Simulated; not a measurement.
# Lattice dynamics at Γ of MgO (Fm-3m)

From the experimental literature:
- ε∞: 2.95 ± 0.1 (high-frequency dielectric constant; 295 K; infrared reflectance, oscillator fit; “Infrared Optical Properties of Ferropericlase (Mg1-xFexO): Experiment and Theory”, 2007, arxiv:0704.2267)
- infrared mode: 49.1 meV (TO phonon at Gamma, dominant Lorentz oscillator; 300 K; infrared spectroscopic ellipsometry, two-Lorentz fit; Oscillator parameter from a two-Lorentz fit (form taken from literature) to the authors' single-crystal ellipsometry data; “Mid-infrared optical properties of non-magnetic-metal/CoFeB/MgO heterostructures”, 2023, arxiv:2309.02981)

Perturbation theory with PBEsol on the PBEsol cell, ground state and force constants on an 8×8×8 mesh. (Simulation; spin polarisation is off.)

Space group Fm-3m (No. 225), cubic; a = 4.214 Å in the conventional setting, 9.36 Å³ an atom. Around Mg lie 6 O at 2.11 Å; around O lie 6 Mg at 2.11 Å.

```cif
data_structure
_symmetry_space_group_name_H-M 'Fm-3m'
_symmetry_Int_Tables_number 225
_cell_length_a 4.2142
_cell_length_b 4.2142
_cell_length_c 4.2142
_cell_angle_alpha 90.000
_cell_angle_beta 90.000
_cell_angle_gamma 90.000
_cell_volume 74.84
loop_
_atom_site_label
_atom_site_type_symbol
_atom_site_symmetry_multiplicity
_atom_site_Wyckoff_symbol
_atom_site_fract_x
_atom_site_fract_y
_atom_site_fract_z
_atom_site_occupancy
Mg1 Mg 4 a 0.00000 0.00000 0.00000 1
O1 O 4 b 0.50000 0.00000 0.00000 1
```

Optical modes without the longitudinal term:
```csv
ω (cm⁻¹),degeneracy,"IR intensity, summed over the level ((D/Å)²/amu)"
388,3,28.13
```

The optical mode at Γ lies at 388 cm⁻¹ without the longitudinal term. With the long-range field the highest mode reaches 692 cm⁻¹.

The electronic dielectric tensor ε∞ is 3.25 in all directions. With the ions relaxed, ε⁰ is 10.4 in all directions. Born charges, averaged over directions: Mg +1.98, O -1.98 e.

With one polar mode in a cubic crystal the Lyddane-Sachs-Teller relation applies: (ω_LO/ω_TO)² = (692.4/387.5)² = 3.192, and ε⁰/ε∞ = 10.363/3.246 = 3.192. The refractive index √ε∞ is 1.80.

For comparison, on the r2SCAN cell the mean ε∞ is 3.00 with r2SCAN (ground state on 8×8×8; least gap 5.68 eV), 3.20 with PBE (ground state on 8×8×8; least gap 4.80 eV).

Comparison with experiment:
- ε∞, measured 2.95: PBEsol gives 3.25 in all directions.
- Infrared mode at 396 cm⁻¹ (TO phonon at Gamma, dominant Lorentz oscillator): the nearest PBEsol mode at Γ lies at 388 cm⁻¹ (-2.1 %).
Reports marked as nanostructured, strained, doped, implanted or mixed samples, and transport gaps, were set aside. Modes are paired by degeneracy and infrared activity, where the label gives them, and frequency; they are harmonic.

Timing: 8 timed runs behind this took 0.81 to 20 s of wall time each (median 4 s), on 2 threads of Arm Neoverse V1. For example: PBE band structure (2 atoms), 0.81 s; r2SCAN single point (2 atoms), 1.4 s; PBEsol relaxation (2 atoms), 3.2 s; PBE relaxation (2 atoms), 3.4 s; r2SCAN relaxation (2 atoms), 4.7 s; PBEsol phonon run, 9.9 s. Launch command: `dft run input.yaml --threads 2 --pin off --max-ram 2211MiB --backend cpu --events-out ev --progress --plain --runs-dir out`. The times give a sense of scale, and aren't a controlled comparison. The hosts were shared, and the program was a development build.
